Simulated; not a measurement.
**Field gradients of Si3Mo5 from run to run**

Cell of run 1: a Materials Project structure (computed, not necessarily an observed phase), taken as it stands.

```yaml
crystal:
  lattice:
    - [-4.82302, 4.82302, 2.44856]
    - [4.82302, -4.82302, 2.44856]
    - [4.82302, 4.82302, -2.44856]
  atoms:
    - { symbol: Si, position: [0.83278, 0.66722, 0.50000] }
    - { symbol: Si, position: [0.33278, 0.83278, 0.16557] }
    - { symbol: Si, position: [0.66722, 0.16722, 0.83443] }
    - { symbol: Si, position: [0.16722, 0.33278, 0.50000] }
    - { symbol: Si, position: [0.75000, 0.75000, 0.00000] }
    - { symbol: Si, position: [0.25000, 0.25000, 0.00000] }
    - { symbol: Mo, position: [0.92306, 0.22388, 0.14694] }
    - { symbol: Mo, position: [0.07694, 0.77612, 0.85306] }
    - { symbol: Mo, position: [0.22388, 0.07694, 0.30082] }
    - { symbol: Mo, position: [0.77612, 0.92306, 0.69918] }
    - { symbol: Mo, position: [0.27612, 0.57694, 0.85306] }
    - { symbol: Mo, position: [0.42306, 0.27612, 0.69918] }
    - { symbol: Mo, position: [0.57694, 0.72388, 0.30082] }
    - { symbol: Mo, position: [0.72388, 0.42306, 0.14694] }
    - { symbol: Mo, position: [0.25000, 0.75000, 0.50000] }
    - { symbol: Mo, position: [0.75000, 0.25000, 0.50000] }
```

Atoms are numbered from 1 in the order listed; like atoms form one site, named after its first atom.

Relaxed positions (PBE, cell held):

```
CELL_PARAMETERS angstrom
-4.82302 4.82302 2.44856
4.82302 -4.82302 2.44856
4.82302 4.82302 -2.44856
ATOMIC_POSITIONS crystal
Si 0.83257 0.66743 0.50000
Si 0.33257 0.83257 0.16515
Si 0.66743 0.16743 0.83485
Si 0.16743 0.33257 0.50000
Si 0.75000 0.75000 0.00000
Si 0.25000 0.25000 0.00000
Mo 0.92339 0.22419 0.14758
Mo 0.07661 0.77581 0.85242
Mo 0.22419 0.07661 0.30081
Mo 0.77581 0.92339 0.69919
Mo 0.27581 0.57661 0.85242
Mo 0.42339 0.27581 0.69919
Mo 0.57661 0.72419 0.30081
Mo 0.72419 0.42339 0.14758
Mo 0.25000 0.75000 0.50000
Mo 0.75000 0.25000 0.50000
```

All runs are DFT with the program (plane waves and PAW, scalar-relativistic unless spin–orbit coupling is named, Γ-centred meshes, Fermi–Dirac smearing where given) in this cell.

Run 1: PBE, gradients read without the response of the cores, atoms as given; 420 eV, 8×8×8 k-points, smearing 0.05 eV.
Run 2: PBE, gradients read without the response of the cores, atoms relaxed; 420 eV, 8×8×8 k-points, smearing 0.05 eV.
Run 3: r2SCAN, gradients read without the response of the cores, at the relaxed atoms; 500 eV, 8×8×8 k-points, smearing 0.05 eV.

| run | Si1 V_zz (η) | Mo7 V_zz (η) | Mo15 V_zz (η) |
| --- | --- | --- | --- |
| 1 | 3.84 (0.37) | 4.05 (0.89) | 1.11 (0.00) |
| 2 | 3.86 (0.34) | 4.02 (0.89) | 1.22 (0.00) |
| 3 | ? | ? | ? |

V_zz in 10²¹ V/m²; 3 of the 4 sets of like atoms are followed.

(1) Estimate the row of run 3.

Answers

(1) Si1: 3.79 (0.37); Mo7: 4.15 (0.79); Mo15: 1.77 (0.00). It lies nearest to run 2, from whose tensors on these sites it differs by 0.56 at most (largest principal value of the difference, on Mo15). Taken one at a time, the functional (r2SCAN with its higher cutoff) moves the tensors on these sites by up to 0.56 (largest principal value of the change, on Mo15), the positions of the atoms (as given or relaxed) by 0.10 (Mo15).

Without spin–orbit coupling (the program notes it for Mo) the gradients can shift by some per cent, and by up to a factor of two, as the program warns. In runs 1, 2, 3 there is no gap above 0.1 eV, so the gradients can move by 10 % or more with the k-mesh.

Time and hardware: 3 timed runs behind this (inputs of 16 atoms) took 44 s to 1.8 min of wall time each, on one thread of Intel Xeon 6975P-C (Granite Rapids). Launch command: `dft run input.yaml --threads 1 --pin off --max-ram 3072MiB --backend cpu --events-out ev --progress --plain --runs-dir out`. The hosts were shared with other jobs. The program was a development build.
